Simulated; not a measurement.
# Sensitivity of the gradients in BeAlH5 to the input

Cell: a computed structure from the Materials Project (it need not be an observed phase), atoms as given.

Space group C2/c (No. 15); a = 6.0235, b = 7.1194, c = 6.3070 Å, β = 116.42°.

```csv
site,Wyckoff,site symmetry,x,y,z
Be,4e,2,0.5000,0.1695,0.2500
Al,4a,-1,0.0000,0.0000,0.5000
H5,8f,1,0.3101,0.0477,0.0901
H9,4e,2,0.5000,0.5922,0.2500
H11,8f,1,0.5953,0.7202,0.6194
```

One atom of each set is listed; the run and its k-mesh use a cell of 14 atoms with edges of 4.66, 4.66, 6.31 Å.

Reference run. The numbers come from a DFT calculation (PBE, plane waves and PAW (field gradients read without the response of the frozen cores, which leaves them typically 4 to 6 % off), scalar-relativistic, 420 eV cutoff, Γ-centred 7×7×5 k-points, Fermi–Dirac smearing 0.02 eV).

Problem. The input is changed as follows: `magnetization`: not typed → {spin_polarized: true}. What happens to V_zz (10²¹ V/m²) and η?

Solution. 

```csv
site,V_zz reference,η reference,V_zz changed,η changed
Be,0.039,0.98,0.039,0.98
Al,-0.72,0.59,-0.72,0.59
H5,1.43,0.16,1.43,0.16
H9,1.24,0.21,1.24,0.21
H11,1.27,0.30,1.27,0.30
```

All printed values agree. SCF iterations: 6 and 14. New warnings: seeded moment not kept.

Cost: of two timed runs behind this (inputs of 14 atoms), the shorter needed 4 s of wall time and the longer 13 s, on one thread of AMD EPYC 9R45 (Zen 5). Launch command: `dft run input.yaml --threads 1 --pin off --max-ram 3072MiB --backend cpu --events-out ev --progress --plain --runs-dir out`. The hosts were shared, and the program was a development build.
